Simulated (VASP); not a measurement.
BaSn5:

```xyz
6
Lattice="5.3873 0.0000 0.0000 -2.6937 4.6656 0.0000 0.0000 0.0000 7.3131" Properties=species:S:1:pos:R:3 pbc="T T T"
Ba    0.0000    0.0000    3.6565
Sn    2.6937    1.5552    5.8212
Sn    0.0000    0.0000    0.0000
Sn    2.6937    1.5552    1.4919
Sn    0.0000    3.1104    1.4919
Sn    0.0000    3.1104    5.8212
```

The cell is a database's computed one.

```yaml
Program: VASP 6.6.1
Task: relaxation of cell and atoms
Functional: PBEsol
Potentials_or_basis: VASP PAW PBE potentials, release 64 (Ba_sv, Sn_d)
Cutoff: 600 eV
k_mesh: 9 × 9 × 5
Occupations: gaussian, width 0.03 eV
Spin: no spin polarisation
```

At the start: pressure -1.8 GPa; volume 30.64 Å³/atom.

Problem. How do energy, volume and symmetry change on relaxing?

Solution. Over 10 steps the energy falls by 9.8 meV/atom and the volume is 29.14 Å³/atom (-4.9 %); space group P6/mmm (No. 191, to 0.05 Å).

The path:
```csv
step,energy change (eV),largest force (eV/Å),pressure (GPa),volume (Å³)
1,0.0000,0.0521,-1.76,183.81
2,-0.0421,0.1979,0.44,175.03
3,-0.0444,0.1472,0.01,176.54
4,-0.0487,0.1221,0.01,176.20
5,-0.0570,0.0472,0.05,175.18
6,-0.0511,0.1062,0.17,173.12
7,-0.0586,0.0047,0.09,174.57
8,-0.0586,0.0037,0.09,174.48
9,-0.0585,0.0063,-0.14,175.30
10,-0.0587,0.0040,0.00,174.82
```

Final structure:
```yaml
crystal:
  lattice:
    - [5.34766, 0.00000, 0.00000]
    - [-2.67383, 4.63121, 0.00000]
    - [0.00000, 0.00000, 7.05881]
  atoms:
    - { symbol: Ba, position: [0.00000, 0.00000, 0.50000] }
    - { symbol: Sn, position: [0.66667, 0.33333, 0.79064] }
    - { symbol: Sn, position: [0.00000, 0.00000, 0.00000] }
    - { symbol: Sn, position: [0.66667, 0.33333, 0.20936] }
    - { symbol: Sn, position: [0.33333, 0.66667, 0.20936] }
    - { symbol: Sn, position: [0.33333, 0.66667, 0.79064] }
```

Caveat: the PAW data sets were made with another functional, which shifts forces and pressure a little.

The PBEsol cell relaxation behind this (6 atoms in its input) needed 15 min (wall time) on 4 MPI ranks of Intel Xeon Platinum 8488C (Sapphire Rapids). Launch command: `mpirun -np 4 vasp_std > vasp.out`. The host was shared with other jobs, which can slow a run.
